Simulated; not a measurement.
# CuBiSeO: the cell at several levels of theory

An exercise on one series of results from a longer session: the logs are not shown, and one member is left open.

Code: an electronic-structure code. PAW datasets, plane waves, zero pressure. Spin-unpolarised throughout; all numbers are computed.

## Starting point

It is tetragonal, P4/nmm (No. 129); conventional cell a = 3.950 Å, c = 9.068 Å, 17.68 Å³ an atom. Around Cu lie 4 Se at 2.52 Å and 4 Cu at 2.79 Å; around Bi lie 4 O at 2.35 Å; around Se lie 4 Cu at 2.52 Å; around O lie 4 Bi at 2.35 Å.

Coordinates:

```
CELL_PARAMETERS angstrom
3.94971 0.00000 0.00000
0.00000 3.94971 0.00000
0.00000 0.00000 9.06751
ATOMIC_POSITIONS crystal
Cu 0.00000 0.00000 0.50000
Cu 0.50000 0.50000 0.50000
Bi 0.00000 0.50000 0.86018
Bi 0.50000 0.00000 0.13982
Se 0.50000 0.00000 0.67282
Se 0.00000 0.50000 0.32718
O 0.50000 0.50000 0.00000
O 0.00000 0.00000 0.00000
```

The first run:

The input, input.yaml:

```yaml
crystal:
  lattice:
    - [3.949713, 0.0, 0.0]
    - [0.0, 3.949713, 0.0]
    - [0.0, 0.0, 9.067505]
  atoms:
    - { symbol: Cu, position: [0.0, 0.0, 0.5] }
    - { symbol: Cu, position: [0.5, 0.5, 0.5] }
    - { symbol: Bi, position: [0.0, 0.5, 0.860179] }
    - { symbol: Bi, position: [0.5, 0.0, 0.139821] }
    - { symbol: Se, position: [0.5, 0.0, 0.672824] }
    - { symbol: Se, position: [0.0, 0.5, 0.327176] }
    - { symbol: O, position: [0.5, 0.5, 0.0] }
    - { symbol: O, position: [0.0, 0.0, 0.0] }
kpoints:
  mp_grid: { grid: [6, 6, 4] }
hamiltonian:
  xc: pbe
scf:
  occupations: { method: fermi_dirac, width: 0.02 }
relax:
  f_tol: 0.005
  cell: {}
```

Launch:

```
dft run input.yaml --threads 4 --pin off --max-ram 9216MiB --backend cpu --events-out ev --progress --plain --runs-dir out
```

Steps of the session up to this table: Relaxation with PBE; r2SCAN: cell and atoms; Relaxation with PBEsol; Relaxation with LDA.

One table of the session follows, with a row left open; its other results are not shown here.

```
 level  a (Å)  c (Å)  volume (Å³/atom)
   PBE  3.954  9.096            17.774
r2SCAN      ?      ?                 ?
PBEsol  3.896  8.887            16.859
   LDA  3.859  8.805            16.388
```

Q: Estimate the row for r2SCAN from the others.

**Answer.** a (Å): 3.916; c (Å): 9.031; volume (Å³/atom): 17.315. In the column «a (Å)» it lies between PBEsol (3.896) and PBE (3.954).

Limits of these values: The calculation is for a static lattice, without the thermal expansion and zero-point motion that a measured cell holds.

Wall time of the runs with 8 atoms in the input: PBE relaxation, 27 s; LDA relaxation, 51 s; PBEsol relaxation, 52 s; r2SCAN relaxation, 72 s. They ran on 4 threads of Arm Neoverse V1. Each time covers all that its run computed. The hosts were shared, so the times are rough. The program was a development build.
